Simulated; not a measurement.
## ScCu (Pm-3m) under several functionals

Plane-wave DFT with scalar-relativistic PAW potentials. The same structure was relaxed (cell and atoms, symmetry kept) in separate runs at each level. No spin polarisation.

Problem. How do the levels LDA, PBE, PBEsol, r2SCAN compare?

Solution.
| level | cutoff (eV) | k mesh | V (Å³/atom) | a (Å) | B0 (GPa) |
| --- | --- | --- | --- | --- | --- |
| LDA | 420 | 14×14×14 | 15.884 | 3.167 | – |
| PBEsol | 420 | 14×14×14 | 16.529 | 3.209 | 99 |
| r2SCAN | 500 | 14×14×14 | 16.959 | 3.237 | 96 |
| PBE | 420 | 14×14×14 | 17.302 | 3.259 | 89 |

The usual order of volumes, LDA < PBEsol < PBE, holds here (15.884, 16.529, 17.302 Å³/atom). As a rule LDA overbinds; PBEsol, built on the gradient expansion of slowly varying densities, lies between LDA and PBE; PBE's stronger gradient term for exchange weakens bonds. r2SCAN lies 2.0 % under PBE in volume. B0 goes from 98.7 to 88.9 GPa as the volume grows by 4.7 %; on one curve with B' = 4.2 the volume alone, B ∝ V^(−B'), would give 81.5 GPa, and the rest of the difference is the functional's own stiffness.

Run times: 25 of the runs behind this (inputs of 2 atoms) needed 3.2 to 41 s of wall time each (median 4.6 s), on 1 to 2 threads of various Arm Neoverse and Intel Xeon processors. The hosts were shared, so the times are rough. The program was a development build.
